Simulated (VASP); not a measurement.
Wanted: the native input for a VASP 6.6.1 run.

| Quantity | Value |
| --- | --- |
| Task | band structure |
| Functional | LDA |
| Potentials or basis | VASP PAW LDA potentials, release 64 (Ga_d, P) |
| Cutoff | 520 eV |
| k mesh | 9 × 9 × 4 |
| Occupations | gaussian, width 0.02 eV |
| Spin | non-collinear spin, zero start, spin-orbit coupling |
| Starting moments | [[0.0, 0.0, 0.0], [0.0, 0.0, 0.0], [0.0, 0.0, 0.0], [0.0, 0.0, 0.0]] μB |
| Further INCAR settings | ALGO = Fast; EDIFF = 1e-06; NBANDS = 50 |

The structure of GaP lies in POSCAR:

```
GaP
1.0
    3.7989960000      0.0000000000      0.0000000000
   -1.8994980000      3.2900270000      0.0000000000
    0.0000000000      0.0000000000      6.2650710000
Ga P
2 2
Direct
    0.6666667000      0.3333333000      0.5001077000
    0.3333333000      0.6666667000      0.0001076700
    0.6666667000      0.3333333000      0.8738923000
    0.3333333000      0.6666667000      0.3738923000
```

Measurements of this composition are mostly on another form, of space group No. 216.

One way to write it, as run:

INCAR

```
ALGO = Fast ; EDIFF = 1E-6
ENCUT = 520 ; GGA_COMPAT = F
ISIF = 2 ; ISMEAR = 0
LASPH = T ; LCHARG = F
LORBIT = 11 ; LREAL = F
LSORBIT = T ; LWAVE = F
MAGMOM = 0 0 0 0 0 0 0 0 0 0 0 0 ; NBANDS = 50
NELM = 100 ; PREC = Accurate
SIGMA = 0.02
```

KPOINTS

```
k-points
0
Gamma
  9 9 4
```

KPOINTS_OPT

```
path GMKGALHA,LM,KH
15
line-mode
reciprocal
 0.0000000000  0.0000000000  0.0000000000  G
 0.5000000000  0.0000000000  0.0000000000  M

 0.5000000000  0.0000000000  0.0000000000  M
 0.3333333333  0.3333333333  0.0000000000  K

 0.3333333333  0.3333333333  0.0000000000  K
 0.0000000000  0.0000000000  0.0000000000  G

 0.0000000000  0.0000000000  0.0000000000  G
 0.0000000000  0.0000000000  0.5000000000  A

 0.0000000000  0.0000000000  0.5000000000  A
 0.5000000000  0.0000000000  0.5000000000  L

 0.5000000000  0.0000000000  0.5000000000  L
 0.3333333333  0.3333333333  0.5000000000  H

 0.3333333333  0.3333333333  0.5000000000  H
 0.0000000000  0.0000000000  0.5000000000  A

 0.5000000000  0.0000000000  0.5000000000  L
 0.5000000000  0.0000000000  0.0000000000  M

 0.3333333333  0.3333333333  0.0000000000  K
 0.3333333333  0.3333333333  0.5000000000  H
```

Potentials or basis: VASP PAW LDA potentials, release 64 (Ga_d, P).

Command:

```bash
$ cat potpaw_LDA.64/Ga_d/POTCAR potpaw_LDA.64/P/POTCAR > POTCAR
$ mpirun -np 1 vasp_ncl > vasp.out
```

Results of the run:

The pressure is -0.1 GPa. The net moment is 0.00 μB per cell and the valence electrons inside the program's atomic spheres are Ga 11.79; P 2.56.

Wall time 18 min on 1 thread of Intel(R) Xeon(R) Platinum 8488C (Sapphire Rapids), on a shared host, peak memory 0.6 GiB.
